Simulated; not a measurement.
# NbRh: moving Nb off its site

NbRh, P4/mmm, a = 2.842 Å, c = 3.809 Å (as given, not relaxed at this level: -0.7 GPa). The structure is a COD entry; whether it is the stable form wasn't checked. The program: PBEsol, PAW, 420 eV, Γ-centred 16×16×12 mesh on 2 atoms, Gaussian smearing 0.15 eV; no spin polarisation.

```yaml
crystal:
  lattice:
    - [2.84200, 0.00000, 0.00000]
    - [0.00000, 2.84200, 0.00000]
    - [0.00000, 0.00000, 3.80900]
  atoms:
    - { symbol: Nb, position: [0.00000, 0.00000, 0.00000] }
    - { symbol: Rh, position: [0.50000, 0.50000, 0.50000] }
```

Atom 1 (Nb) moves by x along the unit vector (-0.513, -0.513, -0.688), with its periodic images; all else is held. y is the free energy of the cell over the start, F the force along the path summed over the moved atoms. Symmetry makes y even in x.

| x (Å) | y (meV) | F (eV/Å) |
| --- | --- | --- |
| -0.1000 | ? | ? |
| -0.0500 | 7.91 | 0.32 |
| 0.0000 | 0.00 | 0.00 |
| 0.0125 | 0.49 | -0.08 |
| 0.0250 | 1.97 | -0.16 |
| 0.0375 | 4.44 | -0.24 |
| 0.0625 | 12.37 | -0.40 |
| 0.0750 | 17.83 | -0.48 |
| 0.0875 | 24.31 | -0.56 |

Task: Fit y = c2 x² + c4 x⁴ to the energies of the other rows, give the force constant, and predict energy and force of the missing row.

Result: Least squares on the rows shown. y = 3156.6 x² + 2419.5 x⁴. The force constant is 2 c2 = 6.31 eV/Å² (for all images moving together, not for a lone atom). The force −dy/dx at the missing row is 0.64 eV/Å (computed 0.64). At x = -0.1000 the fit asked for gives 31.81 meV. The run gave 31.81 meV, the same to the digits shown.

Cost: 9 of the runs behind this (PBEsol single point; inputs of 2 atoms) took 7.9 to 72 s of wall time each (median 47 s), on one thread of Arm Neoverse V1 or Intel Xeon Platinum 8488C (Sapphire Rapids). Launch command: `dft run input.yaml --threads 1 --pin off --max-ram 2560MiB --backend cpu --events-out ev --progress --plain --runs-dir out`. The hosts were shared, so the times are rough. The program was a development build.
